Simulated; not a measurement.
A run of the program is set up as follows.

The input input.yaml:

```yaml
crystal:
  lattice:
    - [1.3545766024, 0.782065166, 4.2189548006]
    - [-1.3545766024, 0.782065166, 4.2189548006]
    - [0.0, -1.5641303321, 4.2189548006]
  atoms:
    - { symbol: Pd, position: [0.5, 0.5, 0.5] }
    - { symbol: Cu, position: [0.0, 0.0, 0.0] }
hamiltonian:
  xc: r2scan
  pseudopotentials: { kind: paw }
kpoints:
  mp_grid: { grid: [11, 11, 11] }
scf:
  occupations: { method: fermi_dirac, width: 0.05 }
output:
  forces: true
  stress: true
  eigenvalues: true
  write_density: true
  write_potential: true
  elf: true
  volumetric_format: npy
relax:
  f_tol: 0.01
  max_steps: 40
  cell: { stress_tol: 0.05, p_target: 5.0 }
```

Potentials or basis: built-in PAW.

The run is started by

```bash
$ dft run input.yaml --threads 2 --pin off --max-ram 5632MiB --backend cpu --events-out ev --progress --plain --runs-dir out
```

Q: What does it give for the relaxed volume?

A: 13.00 Å³/atom.

Q: What does it give for the relaxed cell?

A: a = 4.458 Å, b = 4.458 Å, c = 4.458 Å, α = 34.99°, β = 34.99°, γ = 34.99°.

Q: Estimate the band gap on the k mesh.

A: None (metal or under the smearing width).

Q: What does it give for the space group after relaxing (to 0.05 Å)?

A: R-3m (No. 166).

The path:
```tsv
step	energy change (eV)	largest force (eV/Å)	volume (Å³)
1	0.0000	0.0000	26.82
2	0.0129	0.0000	25.91
3	0.0092	0.0000	26.02
4	0.0094	0.0000	26.01
5	0.0095	0.0000	26.01
6	0.0104	0.0000	26.01
```

Caveat: the plane-wave basis is chosen anew once the cell has moved, so the energies of steps on either side of that aren't comparable; the PAW data sets come from PBE, with cores solved anew for the run's functional, which leaves a small shift of forces and pressure.

Timing: the r2SCAN cell relaxation behind this (2 atoms in its input) needed 39 s of wall time on 2 threads of Arm Neoverse V1, with a peak memory of 0.47 GiB. The host was shared, so the time is rough. The program was a development build.
